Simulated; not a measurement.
# Ta2O5 (P2/m): band structure with PBEsol

Aim: the band structure of Ta2O5 with PBEsol.

Program: an electronic-structure code. These are calculated values, not measurements. Logs are shortened: lines on timing, memory, paths and dates and some standing lists are left out, and cuts for length are marked.

## 1. The structure

Symmetry: P2/m, No. 10, monoclinic system. The conventional cell has a = 3.841 Å, b = 3.863 Å, c = 6.778 Å, α = 90.00°, β = 105.57°, γ = 90.00°. Ta (site symmetry m) is surrounded by 5 O at 1.90 to 2.00 Å. Around O (site symmetry 2/m) lie 2 Ta at 1.90 Å. O (site symmetry m) is surrounded by 3 Ta at 1.98 to 2.21 Å. O (site symmetry m) has 2 Ta at 1.93 Å as nearest neighbours.

The cell comes from a database or a generator and needn't be the stable form of this composition.

## 2. Band structure, PBEsol

Input file input.yaml:

```yaml
crystal:
  lattice:
    - [3.8414080139, 0.0, 0.0]
    - [0.0, 3.86271575, 0.0]
    - [-1.8189421445, 0.0, 6.5289594201]
  atoms:
    - { symbol: Ta, position: [0.35046927, 0.0, 0.20868547] }
    - { symbol: Ta, position: [0.64953073, 0.0, 0.79131453] }
    - { symbol: O, position: [0.5, 0.0, 0.5] }
    - { symbol: O, position: [0.81023943, 0.0, 0.12937875] }
    - { symbol: O, position: [0.18976057, 0.0, 0.87062125] }
    - { symbol: O, position: [0.3378757, 0.5, 0.20167071] }
    - { symbol: O, position: [0.6621243, 0.5, 0.79832929] }
hamiltonian:
  xc: pbesol
  pseudopotentials: { kind: paw }
kpoints:
  mp_grid: { grid: [7, 7, 4] }
  band_path:
    path:
      - [[0.0, 0.0, 0.0], [0.0, 0.0, 0.5], [-0.4568498656, 0.0, 0.7163226273], [-0.5, 0.0, 0.5], [-0.5, 0.5, 0.5], [-0.5431501344, 0.5, 0.2836773727], [-0.5, 0.5, 0.0], [-0.5, 0.0, 0.0], [-0.5431501344, 0.0, 0.2836773727]]
      - [[-0.4568498656, 0.5, 0.7163226273], [0.0, 0.5, 0.5], [0.0, 0.5, 0.0]]
      - [[0.0, 0.0, 0.5], [0.0, 0.5, 0.5]]
    npoints: 10
scf:
  occupations: { method: fermi_dirac, width: 0.05 }
  n_extra_bands: 17
output:
  forces: true
  stress: true
  eigenvalues: true
  fatbands: false
```

Potentials or basis: built-in PAW.

On the command line:

```bash
$ dft run input.yaml --threads 4 --pin off --max-ram 11264MiB --backend cpu --events-out ev --progress --plain --runs-dir out
```

Output:

```text
Warning: RAYON_NUM_THREADS=4 ignored (pool sized by the plan → 4); use --threads N
scf.n_extra_bands = 17 over 28 filled bands (N_el = 56.0): the run solves 45 bands
Engine: dft, aarch64-unknown-linux-gnu
Pseudopotentials: kind: paw
Pseudopotential: Ta, paw, valence charge 13, recommended cutoff 420 eV (normal), Ta.paw
Pseudopotential: O, paw, valence charge 6, recommended cutoff 420 eV (normal), O.paw
Functional definition: PBEsol
  exchange = pbesol_x
  correlation = pbesol_c
Crystal: 7 atoms, lattice volume = 96.878 Å³
Basis set: ecut = 420 eV, 1913 PW (Γ), exchange–correlation on 54×54×96 points (8 copies of the dense FFT grid, shifted against one another)
Bands: 45, of which v1, the nominal top of the filled ones, is band 28 counted from 1 (27 counted from 0)
Symmetry: 4 space group operations
Space group: P2/m (ITA 10), of the structure as read, at distance tolerance 4.6e-5 Å
k-points: 60 of 196
Non-local potential: Ta, projectors of the file, l = 0: 3, l = 1: 2, l = 2: 2, l = 3: 1
Non-local potential: O, projectors of the file, l = 0: 2, l = 1: 2, l = 2: 1
PAW form: soft (Blöchl's): semilocal exchange-correlation on the pseudo side does not see the compensation charge
PAW frozen core: Ta, regenerated for the run's functional, and the local potential with it (the file was generated under x = pbe(κ = 0.804, μ = 0.2195149727645171), c = pbe(β = 0.06672455060314922))
PAW frozen core: O, regenerated for the run's functional, and the local potential with it (the file was generated under x = pbe(κ = 0.804, μ = 0.2195149727645171), c = pbe(β = 0.06672455060314922))
PAW one-centre angular grid: Ta, 590 points (default); XC on 64 Gauss nodes
PAW one-centre angular grid: O, 110 points (default); XC on 64 Gauss nodes
Initial density: superposition of atomic densities (neutral atoms: chi_scale 0, normalization atom), corrected by the library's trained network
Initial wavefunctions: pseudopotential atomic-orbital guess
Functional: x = pbesol(κ = 0.804, μ = 0.12345679012345678), c = pbesol(β = 0.046)
SCF iter   1: F=—  HF=-22424.619168 eV  |F-HF|=—  |Δ(HF+E_count)|=         —  Δρ=1.76e-2  dr2=2.57e-1  ethr=1.77e-3  ⟨swp⟩=6.0  Hψ=11424  notcnv=0  defer=235
preconditioner: auto → Resta (q_TF=auto, 2.490 Å⁻¹)  ε∞=3.5  [insulator: Δε(μ)=1.980 eV  Ē_g=15.069 eV  σ=0.050 eV  W_gap=1.00  n_scr=26 (ndim 8)  ℏωp=23.9 eV  f_vac=0.158  D(μ)=0.00/eV (n_scr^D=0)  ε∞_Penn≈3.5]
SCF iter   2: F=—  HF=-22424.567031 eV  |F-HF|=—  |Δ(HF+E_count)|=   5.21e-2  Δρ=5.97e-3  dr2=2.73e-2  ethr=4.59e-4  ⟨swp⟩=2.1  Hψ=4336  notcnv=0  defer=596
SCF iter   3: F=—  HF=-22424.560980 eV  |F-HF|=—  |Δ(HF+E_count)|=   6.05e-3  Δρ=1.41e-3  dr2=1.35e-3  ethr=4.87e-5  ⟨swp⟩=2.0  Hψ=3528  notcnv=0  defer=596
SCF iter   4: F=—  HF=-22424.561190 eV  |F-HF|=—  |Δ(HF+E_count)|=   2.10e-4  Δρ=7.36e-4  dr2=4.52e-4  ethr=2.41e-6  ⟨swp⟩=2.1  Hψ=3641  notcnv=0  defer=596
SCF iter   5: F=—  HF=-22424.561123 eV  |F-HF|=—  |Δ(HF+E_count)|=   6.68e-5  Δρ=1.50e-4  dr2=1.71e-5  ethr=8.08e-7  ⟨swp⟩=2.0  Hψ=3190  notcnv=0  defer=596
SCF iter   6: F=—  HF=-22424.560673 eV  |F-HF|=—  |Δ(HF+E_count)|=   4.51e-4  Δρ=4.71e-5  dr2=2.68e-6  ethr=3.05e-8  ⟨swp⟩=2.0  Hψ=3659  notcnv=0  defer=596
SCF iter   7: F=—  HF=-22424.560673 eV  |F-HF|=—  |Δ(HF+E_count)|=   1.88e-7  Δρ=2.51e-5  dr2=7.06e-7  ethr=4.78e-9  ⟨swp⟩=2.0  Hψ=3155  notcnv=0  defer=596
SCF iter   8: F=—  HF=-22424.560673 eV  |F-HF|=—  |Δ(HF+E_count)|=   3.70e-7  Δρ=1.84e-5  dr2=3.35e-7  ethr=1.26e-9  ⟨swp⟩=2.0  Hψ=3233  notcnv=0  defer=596
SCF iter   9: F=-22424.560673 eV  HF=-22424.560673 eV  |F-HF|=3.60e-8  |Δ(HF+E_count)|=   1.16e-7  Δρ=4.61e-6  dr2=2.46e-8  ethr=1.79e-10  ⟨swp⟩=9.1  Hψ=13353  notcnv=0
SCF 1 converged in 9 iterations: F = -22424.560673 eV  dr2 = 2.46e-8
NSCF: frozen V_eff on 113 k-points
SCF converged after 9 iterations
Free energy (F): -22424.560673 eV
Harris-Foulkes:  -22424.560673 eV  (|F-HF|=3.60e-8)
Internal energy: -22424.560673 eV  (E = F + TS)
E sigma→0 (E₀):  -22424.560673 eV
Fermi energy:    8.068010 eV
--- Per-component energies (eV) ---
  E_band       = -553.069498
  E_kinetic    = 1597.355072
  E_local      = -4421.996699  (includes V_loc(G=0)·N_el)
  E_nonlocal   = 275.660787
  E_hartree    = 1637.443200
  E_xc         = -793.805577
  E_vxc        = -869.047459  (∫ρ·V_xc dr)
  E_paw        = -17307.802094  (= ΣΔE_a)
  E_vpaw       = -409.942586  (= ΣTr[D̂ρ^β])
  E_aug_tail   = 0.012377  (compensation charges beyond the density's cutoff)
  E_ewald      = -3412.031471
  E_core_change = 0.603732  (= ΣΔE_core)
  E_smearing   = -0.000000  (= −TS)
  E_closure    = 0.000000  (closes the sum)
  Σ components = -22424.560673   (vs F -22424.560673, Δ=0.00e0)
--- Forces (eV/Å), atoms counted from 1 ---
  atom   1  Ta     0.02864067    -0.00000000    -0.10638464
  atom   2  Ta    -0.02864067     0.00000000     0.10638464
  atom   3  O      0.00000000     0.00000000    -0.00000000
  atom   4  O     -0.00032226    -0.00000000    -0.00192442
  atom   5  O      0.00032226     0.00000000     0.00192442
  atom   6  O      0.01133790     0.00000000     0.01190842
  atom   7  O     -0.01133790    -0.00000000    -0.01190842
  max |Σ_I F_I| component: 1.73e-18 eV/Å
--- Stress (GPa, compression-positive) ---
       -1.219708       0.000000      -0.045178
        0.000000      -0.862754      -0.000000
       -0.045178      -0.000000      -1.411301
  P = ⅓ Tr σ = -1.1646 GPa (-11.646 kbar)
--- Band table (eV; the first three rows and the last of 60) ---
  k-point 0: bands = ["-60.7357", "-60.7274", "-27.5444", "-27.3595", "-27.3013", "-27.2952", "-27.1832", "-27.1623", "-11.4327", "-10.6201", "-9.9891", "-9.9178", "-9.9086", "1.8996", "1.8998", "1.9868", "3.6762", "3.7729", "4.3834", "4.5367", "4.8547", "5.2058", "5.4542", "5.8940", "6.0401", "6.1386", "6.3493", "6.3569", "9.1908", "9.5870", "9.7407", "11.2774", "11.3309", "12.2264", "12.8205", "14.2647", "14.4346", "15.0758", "15.3186", "17.3019", "18.0231", "19.9465", "21.3693", "21.6104", "22.1122"]
  k-point 1: bands = ["-60.7355", "-60.7276", "-27.5143", "-27.3613", "-27.3285", "-27.2980", "-27.1816", "-27.1639", "-11.3499", "-10.6244", "-10.1017", "-9.9735", "-9.8239", "1.2004", "1.8848", "2.8185", "3.7400", "4.0161", "4.3161", "4.3421", "4.7525", "5.2456", "5.5688", "5.9565", "6.0355", "6.0414", "6.2682", "6.2955", "9.1699", "9.6097", "9.7240", "11.2017", "11.4396", "12.6780", "12.7711", "13.5483", "14.6032", "14.7809", "15.6246", "16.8423", "18.7466", "20.1288", "21.0619", "21.4803", "21.9269"]
  k-point 2: bands = ["-60.7353", "-60.7278", "-27.4662", "-27.3787", "-27.3624", "-27.2964", "-27.1797", "-27.1658", "-11.2520", "-10.6308", "-10.2237", "-9.9702", "-9.8019", "0.9505", "1.7993", "3.3860", "3.8230", "4.0650", "4.2309", "4.4278", "4.4712", "5.2875", "5.7382", "5.8666", "6.0453", "6.0837", "6.1749", "6.1816", "9.1507", "9.6313", "9.7101", "11.1202", "11.5443", "12.7120", "12.7352", "14.0637", "14.2059", "14.7747", "15.0695", "16.8855", "19.6901", "20.1592", "20.5001", "21.3450", "21.6758"]
  k-point 59: bands = ["-60.7311", "-60.7290", "-27.5340", "-27.4863", "-27.3653", "-27.3067", "-27.2872", "-27.2791", "-10.4380", "-9.9163", "-9.6874", "-8.5692", "-8.5230", "0.8299", "1.4583", "1.5071", "1.6981", "1.9499", "2.0343", "2.2324", "2.6258", "3.1360", "4.3548", "4.5144", "4.6575", "6.1926", "6.8054", "6.9111", "10.1975", "11.8703", "12.4319", "12.8492", "13.2947", "13.5488", "14.3250", "14.8740", "16.1758", "17.2400", "18.5477", "18.5960", "18.8099", "19.2246", "19.9872", "20.8348", "21.1995"]
```

Run time: 6.2 s. Hardware: 4 threads of Arm Neoverse V2, shared host; peak memory 0.51 GiB.

Results:

* Free energy: -22424.5607 eV
* Pressure: -1.2 GPa
* Largest force: 0.110 eV/Å
* Band gap on the k mesh: 2.24 eV, indirect (least direct gap 2.83 eV)
* Band gap along the path: 2.18 eV, indirect (least direct gap 2.83 eV)

Forces in eV/Å, atoms in the order of the input:
```
Ta   0.029  0.000 -0.106
Ta  -0.029  0.000  0.106
O    0.000  0.000  0.000
O    0.000  0.000 -0.002
O    0.000  0.000  0.002
O    0.011  0.000  0.012
O   -0.011  0.000 -0.012
```

Levels at the corners of the path, in eV from the valence-band top:
| point | band 25 | band 26 | band 27 | band 28 | band 29 | band 30 | band 31 | band 32 |
| --- | --- | --- | --- | --- | --- | --- | --- | --- |
| Γ | -0.93 | -0.83 | -0.62 | -0.61 | 2.22 | 2.62 | 2.77 | 4.31 |
| Y | -0.93 | -0.89 | -0.80 | -0.79 | 2.18 | 2.66 | 2.74 | 4.15 |
| H | -1.22 | -1.11 | -0.95 | -0.78 | 2.45 | 3.23 | 4.02 | 4.69 |
| C | -1.24 | -1.09 | -0.95 | -0.76 | 2.50 | 3.07 | 3.90 | 4.63 |
| E | -1.99 | -0.71 | -0.12 | 0.00 | 3.15 | 5.02 | 5.55 | 6.17 |
| M1 | -2.27 | -0.63 | -0.12 | -0.05 | 3.29 | 4.88 | 5.55 | 6.15 |
| A | -1.97 | -0.62 | -0.12 | -0.03 | 3.21 | 4.96 | 5.58 | 6.17 |
| X | -1.21 | -1.14 | -0.96 | -0.77 | 2.48 | 3.14 | 4.04 | 4.62 |
| H1 | -1.22 | -1.11 | -0.95 | -0.78 | 2.45 | 3.23 | 4.02 | 4.69 |
| M | -2.27 | -0.63 | -0.12 | -0.05 | 3.29 | 4.88 | 5.55 | 6.15 |
| D | -2.28 | -1.79 | -1.35 | -0.34 | 4.14 | 5.42 | 5.50 | 5.69 |
| Z | -2.39 | -1.84 | -1.67 | -0.32 | 4.32 | 5.46 | 5.66 | 5.72 |
| Y | -0.93 | -0.89 | -0.80 | -0.79 | 2.18 | 2.66 | 2.74 | 4.15 |
| D | -2.28 | -1.79 | -1.35 | -0.34 | 4.14 | 5.42 | 5.50 | 5.69 |

Caveat: the k mesh misses the band edges, so the gap on the mesh is wider than the one along the path; the pressure holds a Pulay correction of +0.7 GPa for the finite cutoff; spin-orbit coupling is left out, which moves the levels of the heavy elements; the PAW data sets come from PBE, with cores solved anew for the run's functional, which leaves a small shift of forces and pressure.
